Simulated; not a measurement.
Runs of the program on ZrTiN2. It takes space group R-3m (No. 166, trigonal). Conventional cell: a = 3.148 Å, b = 3.148 Å, c = 15.354 Å, α = 90.00°, β = 90.00°, γ = 120.00°. Zr (site symmetry -3m) has 6 N at 2.28 Å as nearest neighbours. Ti (site symmetry -3m) is surrounded by 6 N at 2.17 Å. Around N (site symmetry 3m) lie 3 Ti at 2.17 Å and 3 Zr at 2.28 Å. The cell comes from a database or a generator and needn't be the stable form of this composition.

```tsv
level	U	gap on the mesh (eV)	pressure (GPa)	largest force (eV/Å)
PBEsol	-	none	-10.3	0.20
PBEsol+U	Ti d U = 6 eV, Zr d U = 6 eV	none	2.3	(a)
PBEsol+U	Ti d U = 8 eV, Zr d U = 8 eV	0.61	13.9	2.19
PBEsol+U	Ti d U = 4 eV, Zr d U = 4 eV	none	-5.1	(b)
PBEsol+U	Ti d U = 2 eV, Zr d U = 2 eV	none	-7.8	0.20
```

Alike in all rows: task density of states; potentials or basis all-electron LAPW, scalar-relativistic; no spin polarisation; cell as given; k mesh 10 × 10 × 10; cutoff (eV) 302; smearing fermi-dirac 0.05 eV; basis error allowed 0.002 eV/atom.

Task: Fill in the values left out.

Result: (a) 0.76; (b) 0.21.

Caveats: the density of states is complete only up to the lowest level of the last band computed; U is the effective U less J, on atomic orbitals that reach past the spheres (some runs); U without spin polarisation on a metal has little footing (some runs); forces of over 1 eV/Å show positions far from the minimum, so gaps and moduli don't describe the material at rest (some runs).

A k mesh can miss the band edges, and the runs leave out spin-orbit coupling on Zr.

A gap of «none» marks a metal or a gap under the smearing width.

Time and hardware: 5 timed runs behind this (inputs of 4 atoms) took 35 s to 4.6 min of wall time each (median 45 s), on 2 threads of Arm Neoverse V2. Launch command: `dft run input.yaml --threads 2 --pin off --max-ram 8192MiB --backend cpu --events-out ev --progress --plain --runs-dir out`. The hosts were shared, and the program was a development build.
